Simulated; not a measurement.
**Co3W: freezing in a mode**

This session takes Co3W and sets out to trace the energy along mode 7.

Method: DFT PBEsol, scalar-relativistic, plane waves, PAW.

1 further run of the same task is left out (set aside as unsound or not needed). Runs told in other sessions of the task aren't counted.

## Step 1: The structure to begin with

Symmetry: Pm-3m, No. 221, cubic system. The conventional cell has a = 3.551 Å, b = 3.551 Å, c = 3.551 Å, α = 90.00°, β = 90.00°, γ = 90.00°. Co (site symmetry 4/mmm) is surrounded by 8 Co at 2.51 Å and 4 W at 2.51 Å. Around W (site symmetry m-3m) lie 12 Co at 2.51 Å.

Structure file:

```xyz
4
Lattice="3.5506 0.0000 0.0000 0.0000 3.5506 0.0000 0.0000 0.0000 3.5506" Properties=species:S:1:pos:R:3 pbc="T T T"
Co    1.7753    1.7753    0.0000
Co    1.7753    0.0000    1.7753
Co    0.0000    1.7753    1.7753
W     0.0000    0.0000    0.0000
```

It goes back to an entry of the Materials Project, which need not be the stable form.

This cell was relaxed beforehand with the same method: volume 11.19 Å³/atom, gap on the mesh none (metal), site moments up to 0.2 μB.

## Step 2: Zero of energy

The reference gives a free energy of -25535.9441 eV, pressure -0.14 GPa, largest force 0.000 eV/Å and gap on the mesh none (metal). It was computed beforehand with the settings of the runs below.

## Step 3: Setting up freezing in a mode

Mode 7 of the phonon run on this cell, counted from the lowest, is frozen in: each atom moves by x times its row below, so x is the largest displacement.

```
atom      ux     uy      uz
 Co1  -0.707  0.000   0.000
 Co2   0.707  0.000   0.707
 Co3   0.000  0.000  -0.707
  W4   0.000  0.000   0.000
```

## Step 4: At x = -0.120 Å

File input.yaml:

```yaml
crystal:
  lattice:
    - [3.5505645897, 0.0, 0.0]
    - [0.0, 3.5505645897, 0.0]
    - [0.0, 0.0, 3.5505645897]
  atoms:
    - { symbol: Co, position: [0.5238984003, 0.5, 0.0], spin: -0.25 }
    - { symbol: Co, position: [0.4761015997, 0.0, 0.4761015997], spin: -0.25 }
    - { symbol: Co, position: [0.0, 0.5, 0.5238984003], spin: -0.25 }
    - { symbol: W, position: [0.0, 0.0, 0.0] }
basis:
  ecutwfc: 420
kpoints:
  mp_grid: { grid: [14, 14, 14] }
hamiltonian:
  xc: pbesol
scf:
  occupations: { method: gaussian, width: 0.15 }
output:
  forces: true
  stress: true
  eigenvalues: true
  populations: true
magnetization:
  spin_polarized: true
```

The run is started by

```sh
dft run input.yaml --threads 2 --pin off --max-ram 5120MiB --backend cpu --events-out ev --progress --plain --runs-dir out
```

Log (excerpt; [...] marks lines left out):

```text
Warning: RAYON_NUM_THREADS=2 ignored (pool sized by the plan → 2); use --threads N
[...]
Pseudopotentials: kind: paw
Pseudopotential: Co, paw, valence charge 17, recommended cutoff 420 eV (normal), Co.paw
Pseudopotential: W, paw, valence charge 14, recommended cutoff 420 eV (normal), W.paw
Functional definition: PBEsol
[...]
Crystal: 4 atoms, lattice volume = 44.760 Å³
Basis set: ecut = 420 eV, 895 PW (Γ), exchange–correlation on 48×48×48 points (8 copies of the dense FFT grid, shifted against one another)
Bands: 40, of which v1, the nominal top of the filled ones, is band 33 counted from 1 (32 counted from 0)
Symmetry: 4 space group operations
Space group: Amm2 (ITA 38), of the structure as read, at distance tolerance 3.6e-5 Å
Magnetic group: BNS 38.187 (UNI 285), of the structure as read, at distance tolerance 3.6e-5 Å
k-points: 456 of 2744 (time reversal used)
[...]
Starting moments: Σ|m| = 0.75 μB on 3 of 4 sites
[...]
SCF iter   1: F=—  HF=-25534.876052 eV  |F-HF|=—  |Δ(HF+E_count)|=         —  Δρ=9.44e-2 (↑5.98e-2 ↓9.44e-2)  dr2=5.84e0  dr2_m=1.60e-1  M=-0.179 μB ∫|m|=0.251 μB  β_m=0.30  ethr=3.10e-3  ⟨swp⟩=4.7  Hψ=111902  notcnv=0
[...]
spin=Collinear: Kerker preconditioning applied to the charge; magnetization (m = ρ↑ − ρ↓) channel mixes plain (no charge-response kernel on spin).
[...]
SCF iter  15: F=-25535.780323 eV  HF=-25535.780323 eV  |F-HF|=2.20e-8  |Δ(HF+E_count)|=   4.78e-9  Δρ=4.15e-6 (↑4.15e-6 ↓3.59e-6)  dr2=2.45e-8  dr2_m=4.08e-11  M=-0.496 μB ∫|m|=0.733 μB  ethr=1.11e-10  ⟨swp⟩=8.5  Hψ=129692  notcnv=0
[...]
SCF converged after 15 iterations
Magnetization: -0.4962 μB (32.2519 up, 32.7481 down)
Absolute magnetization: 0.7329 μB (∫|ρ↑−ρ↓|, with the PAW one-centre terms)
Spin contamination: 0.0094 ħ² per cell (⟨S²⟩ above its minimum at these occupations)
Per-site moments (μB) at R_I (Å): [(-0.21222703966812967, 0.9861341730312242), (-0.18603895978916893, 0.9861341730312242), (-0.2122270396681299, 0.9861341730312242), (0.050940672441109884, 0.9861341730312242)]
Free energy (F): -25535.780323 eV
[...]
E sigma→0 (E₀):  -25535.761166 eV
Entropy (-TS):   -0.038314 eV (-9.578 meV/atom)
Fermi energy:    21.698753 eV
[...]
--- Forces (eV/Å), atoms counted from 1 ---
  atom   1  Co    -0.98338689     0.00000000     0.01791463
  atom   2  Co     0.97432631     0.00000000     0.97432631
  atom   3  Co     0.01791463     0.00000000    -0.98338689
  atom   4  W     -0.00887484     0.00000000    -0.00887484
[...]
--- Stress (GPa, compression-positive) ---
        2.723914       0.000000      -0.748315
        0.000000       1.763501       0.000000
       -0.748315       0.000000       2.723914
  P = ⅓ Tr σ = 2.4038 GPa (24.038 kbar)
--- Band table (eV; the first three rows and the last of 912) ---
[...]
--- Löwdin populations: 4 sites ---
  site symbol       q [e]    m [muB]
     0     Co     16.7645    -0.2124
     1     Co     16.7657    -0.1864
     2     Co     16.7645    -0.2124
     3      W     13.9517     0.0889
  spilling = 0.011595 (of n_electrons = 65.000000)
```

It took 2.1 min on 2 threads of Arm Neoverse V2, shared host; peak memory 1.3 GiB.

By site:

```
atom  moment in the atom's sphere (μB)  Löwdin electrons
 Co1                             -0.21             16.76
 Co2                             -0.19             16.77
 Co3                             -0.21             16.76
  W4                              0.05             13.95
```

The Löwdin counts miss 0.75 of the 65 electrons, which the atomic orbitals do not span, so they are no charges.

## Step 5: x = 0.090 Å

Edit input.yaml of step 4 so:

```diff
@@ -6,5 +6,5 @@
   atoms:
-    - { symbol: Co, position: [0.5238984003, 0.5, 0.0], spin: -0.25 }
-    - { symbol: Co, position: [0.4761015997, 0.0, 0.4761015997], spin: -0.25 }
-    - { symbol: Co, position: [0.0, 0.5, 0.5238984003], spin: -0.25 }
+    - { symbol: Co, position: [0.4820761998, 0.5, 0.0], spin: -0.25 }
+    - { symbol: Co, position: [0.5179238002, 0.0, 0.5179238002], spin: -0.25 }
+    - { symbol: Co, position: [0.0, 0.5, 0.4820761998], spin: -0.25 }
     - { symbol: W, position: [0.0, 0.0, 0.0] }
```

The run is started by

```sh
dft run input.yaml --threads 2 --pin off --max-ram 5120MiB --backend cpu --events-out ev --progress --plain --runs-dir out
```

Log (excerpt; [...] marks lines left out):

```text
Warning: RAYON_NUM_THREADS=2 ignored (pool sized by the plan → 2); use --threads N
[...]
[... 4 set-up lines as earlier in the session ...]
[...]
Crystal: 4 atoms, lattice volume = 44.760 Å³
Basis set: ecut = 420 eV, 895 PW (Γ), exchange–correlation on 48×48×48 points (8 copies of the dense FFT grid, shifted against one another)
Bands: 40, of which v1, the nominal top of the filled ones, is band 33 counted from 1 (32 counted from 0)
[... 2 set-up lines as earlier in the session ...]
Magnetic group: BNS 38.187 (UNI 285), of the structure as read, at distance tolerance 3.6e-5 Å
k-points: 456 of 2744 (time reversal used)
[...]
Free energy (F): -25535.852579 eV
[...]
E sigma→0 (E₀):  -25535.832932 eV
Entropy (-TS):   -0.039295 eV (-9.824 meV/atom)
Fermi energy:    21.705642 eV
[...]
--- Forces (eV/Å), atoms counted from 1 ---
  atom   1  Co     0.72718023     0.00000000    -0.00734956
  atom   2  Co    -0.72376068     0.00000000    -0.72376068
  atom   3  Co    -0.00734956     0.00000000     0.72718023
  atom   4  W      0.00393393     0.00000000     0.00393393
[...]
--- Stress (GPa, compression-positive) ---
        1.490576       0.000000      -0.436528
        0.000000       0.906657       0.000000
       -0.436528       0.000000       1.490576
  P = ⅓ Tr σ = 1.2959 GPa (12.959 kbar)
--- Band table (eV; the first three rows and the last of 912) ---
[...]
--- Löwdin populations: 4 sites ---
  site symbol       q [e]    m [muB]
     0     Co     16.7639    -0.1801
     1     Co     16.7645    -0.1674
     2     Co     16.7639    -0.1801
     3      W     13.9510     0.0782
  spilling = 0.011641 (of n_electrons = 65.000000)
```

Wall time 2.3 min (2 threads of Arm Neoverse V2, shared host); peak memory 1.3 GiB.

## Step 6: Point x = -0.060 Å

Edit input.yaml of step 5 so:

```diff
@@ -6,5 +6,5 @@
   atoms:
-    - { symbol: Co, position: [0.4820761998, 0.5, 0.0], spin: -0.25 }
-    - { symbol: Co, position: [0.5179238002, 0.0, 0.5179238002], spin: -0.25 }
-    - { symbol: Co, position: [0.0, 0.5, 0.4820761998], spin: -0.25 }
+    - { symbol: Co, position: [0.5119492001, 0.5, 0.0], spin: -0.25 }
+    - { symbol: Co, position: [0.4880507999, 0.0, 0.4880507999], spin: -0.25 }
+    - { symbol: Co, position: [0.0, 0.5, 0.5119492001], spin: -0.25 }
     - { symbol: W, position: [0.0, 0.0, 0.0] }
```

The run is started by

```sh
dft run input.yaml --threads 2 --pin off --max-ram 5120MiB --backend cpu --events-out ev --progress --plain --runs-dir out
```

Log (excerpt; [...] marks lines left out):

```text
Warning: RAYON_NUM_THREADS=2 ignored (pool sized by the plan → 2); use --threads N
[...]
[... 4 set-up lines as earlier in the session ...]
[...]
Crystal: 4 atoms, lattice volume = 44.760 Å³
Basis set: ecut = 420 eV, 895 PW (Γ), exchange–correlation on 48×48×48 points (8 copies of the dense FFT grid, shifted against one another)
Bands: 40, of which v1, the nominal top of the filled ones, is band 33 counted from 1 (32 counted from 0)
[... 2 set-up lines as earlier in the session ...]
Magnetic group: BNS 38.187 (UNI 285), of the structure as read, at distance tolerance 3.6e-5 Å
k-points: 456 of 2744 (time reversal used)
[...]
Free energy (F): -25535.903633 eV
[...]
E sigma→0 (E₀):  -25535.883583 eV
Entropy (-TS):   -0.040099 eV (-10.025 meV/atom)
Fermi energy:    21.712305 eV
[...]
--- Forces (eV/Å), atoms counted from 1 ---
  atom   1  Co    -0.47936135     0.00000000     0.00209168
  atom   2  Co     0.47847066     0.00000000     0.47847066
  atom   3  Co     0.00209168     0.00000000    -0.47936135
  atom   4  W     -0.00121071     0.00000000    -0.00121071
[...]
--- Stress (GPa, compression-positive) ---
        0.591397       0.000000      -0.199179
        0.000000       0.318081       0.000000
       -0.199179       0.000000       0.591397
  P = ⅓ Tr σ = 0.5003 GPa (5.003 kbar)
--- Band table (eV; the first three rows and the last of 912) ---
[...]
--- Löwdin populations: 4 sites ---
  site symbol       q [e]    m [muB]
     0     Co     16.7636    -0.1526
     1     Co     16.7637    -0.1477
     2     Co     16.7636    -0.1526
     3      W     13.9504     0.0682
  spilling = 0.011672 (of n_electrons = 65.000000)
```

Run time: 2.2 min. Hardware: 2 threads of Arm Neoverse V2, shared host; peak memory 1.3 GiB.

## Step 7: All points together

Collected from the runs (energy zero: the undisturbed cell):

```
 x (Å)  ΔE (meV/cell)  force along the mode (eV/Å)  pressure (GPa)  moment (μB/cell)
-0.120          163.8                        2.769             2.4             -0.50
-0.060           40.5                        1.355             0.5             -0.36
 0.000            0.0                        0.000            -0.1             -0.31
 0.090           91.5                       -2.052             1.3             -0.43
```

## Step 8: What came out

```
                                          quantity     value
                   harmonic wavenumber of the mode  227 cm⁻¹
the same from the force at an amplitude of 0.060 Å  228 cm⁻¹
```

**Reading.** The force at the smallest amplitude gives 228 cm⁻¹ against 227 cm⁻¹ from the phonon run, so the curve is close to a parabola there. No sampled point lies below the undisturbed cell. The runs treat W without spin-orbit coupling.
